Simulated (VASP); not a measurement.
Crystal: Mg3Sb2.

```
CELL_PARAMETERS angstrom
4.58200 0.00000 0.00000
-2.29100 3.96813 0.00000
0.00000 0.00000 7.24400
ATOMIC_POSITIONS crystal
Sb 0.66667 0.33333 0.76500
Sb 0.33333 0.66667 0.23500
Mg 0.00000 0.00000 0.00000
Mg 0.66667 0.33333 0.37000
Mg 0.33333 0.66667 0.63000
```

- Program: VASP 6.6.1
- Task: relaxation of cell and atoms
- Functional: PBE
- Dispersion: rVV10
- Potentials or basis: VASP PAW PBE potentials, release 64 (Sb, Mg)
- Cutoff: 600 eV
- k mesh: 7 × 7 × 4
- Occupations: fermi-dirac, width 0.05 eV
- Spin: no spin polarisation

At the start: pressure 0.5 GPa; volume 26.34 Å³/atom.

**Question.** Where does the relaxation end?

**Answer.** Over 7 steps the energy falls by 8.3 meV/atom and the volume is 26.33 Å³/atom (-0.1 %); space group P-3m1 (No. 164, to 0.05 Å).

Step by step:
```tsv
step	energy change (eV)	largest force (eV/Å)	pressure (GPa)	volume (Å³)
1	0.0000	0.5180	0.48	131.71
2	-0.0239	0.2925	-0.22	133.23
3	-0.0285	0.1549	-0.67	134.28
4	-0.0380	0.0815	-0.17	132.42
5	-0.0396	0.0379	0.13	131.37
6	-0.0411	0.0148	0.03	131.55
7	-0.0413	0.0049	-0.02	131.64
```

Final structure:
```
Sb Mg
1.0
     4.58410    0.00000    0.00000
    -2.29205    3.96994    0.00000
     0.00000    0.00000    7.23348
Sb Mg
2 3
Direct
  0.66667 0.33333 0.77595
  0.33333 0.66667 0.22405
  0.00000 0.00000 0.00000
  0.66667 0.33333 0.36787
  0.33333 0.66667 0.63213
```

The VASP run behind this (5 atoms in its input) took 8.1 min (wall time) on one MPI rank of AMD EPYC 9R45 (Zen 5). The command was `mpirun -np 1 vasp_std > vasp.out`. The host was shared, so the time is rough.
